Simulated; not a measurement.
Level of theory: DFT PBE, scalar-relativistic, plane waves, PAW, and for the lanthanide a 4f-in-core norm-conserving potential. All cells share a 690 eV cutoff and Γ-centred k meshes spaced about 0.3 Å⁻¹ or finer (0.25 for metals, 2π included). No spin polarisation.

A search over trial structures of SmB2 gave this relaxed cell.

```
CELL_PARAMETERS angstrom
3.32455 0.00000 0.00000
-1.66227 2.87914 0.00000
0.00000 0.00000 4.01916
ATOMIC_POSITIONS crystal
Sm 0.00000 0.00000 0.00000
B 0.33333 0.66667 0.50000
B 0.66667 0.33333 0.50000
```

Question: Is it a true minimum?

Answer: As far as tested, yes. The phonons on a 3×3×2 q mesh of the computed 3-atom cell show no imaginary mode. (Phonon run: 12×12×10 k mesh, Gaussian smearing of 0.10 eV.) After random moves of the atoms it relaxes back. The optical modes at Γ run from 313 to 585 cm⁻¹, and the highest mode on the mesh lies at 614 cm⁻¹. The cell is of the AlB2 type. Sm has 12 B at 2.78 Å; B is surrounded by 3 B at 1.92 Å and 6 Sm at 2.78 Å. It has the structure into which a cell as deposited in COD relaxes. The phonon run warned that its eigensolver hadn't fully converged.

Phonons of metals hang on the k mesh and the smearing.

The lanthanide is trivalent by construction, without f bands, f moments or other valences.

Wall time of the runs, where recorded: PBE cell relaxation (3 runs, 3 atoms), 33 to 39 s each on one thread; PBE phonon run, 4.7 min on 3 threads. They ran on Arm Neoverse V1. This isn't a like-for-like benchmark. The hosts were shared with other jobs. The program was a development build.
